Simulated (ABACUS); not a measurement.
W2C:

```
W C
1.0
     3.07005    0.00000    0.00000
    -1.53502    2.65874    0.00000
     0.00000    0.00000    4.67843
W C
2 1
Direct
  0.66667 0.33333 0.25367
  0.33333 0.66667 0.74633
  0.00000 0.00000 0.00000
```

The cell comes from a database or a generator and needn't be the stable form of this composition.

```yaml
Program: ABACUS 3.10.1
Task: single point
Functional: PBE
Potentials_or_basis: PseudoDojo NC SR 0.4.1 PBE standard
Cutoff: 1361 eV
Density_cutoff: 5442 eV
Basis: DZP LCAO (the cutoffs set its grid)
k_mesh: 10 × 10 × 6
Occupations: fermi-dirac, width 0.05 eV
Spin: no spin polarisation
```

On this cell: pressure 0.2 GPa; largest force 0.209 eV/Å; band gap on the k mesh none (metal or under the smearing width).

The same run follows on a disturbed copy (atoms moved at random, drawn with an rms of 0.05 Å):

```xyz
3
Lattice="3.0700 0.0000 0.0000 -1.5350 2.6587 0.0000 0.0000 0.0000 4.6784" Properties=species:S:1:pos:R:3 pbc="T T T"
W     1.5441    0.9189    1.1592
W    -0.0325    1.7448    3.4786
C    -0.0060    0.0098   -0.0064
```

Problem. What does the disturbed cell give?

Solution. The energy (extrapolated to zero smearing) moves by +5.8 meV/atom; pressure 1.1 GPa; largest force 0.637 eV/Å; band gap on the k mesh none (metal or under the smearing width).

Forces on the atoms (eV/Å):
```
W   -0.129 -0.245  0.574
W    0.202  0.362 -0.345
C   -0.074 -0.117 -0.229
```

Stress tensor (GPa, compression positive):
```
-0.18 -0.58 -1.28
-0.58  1.77 -2.14
-1.28 -2.14  1.57
```

Caveats: the atomic orbitals were generated for these runs and aren't a published set; the basis of atomic orbitals isn't converged, which shifts pressures, moduli and gaps.

Run times: of two timed runs behind this (PBE single point; inputs of 3 atoms), the shorter needed 9.6 s of wall time and the longer 15 s, on 4 MPI ranks of AMD EPYC 7B13 (Zen 3). Launch command: `OMP_NUM_THREADS=1 mpirun -np 4 abacus > log`. The hosts were shared, so the times are rough.
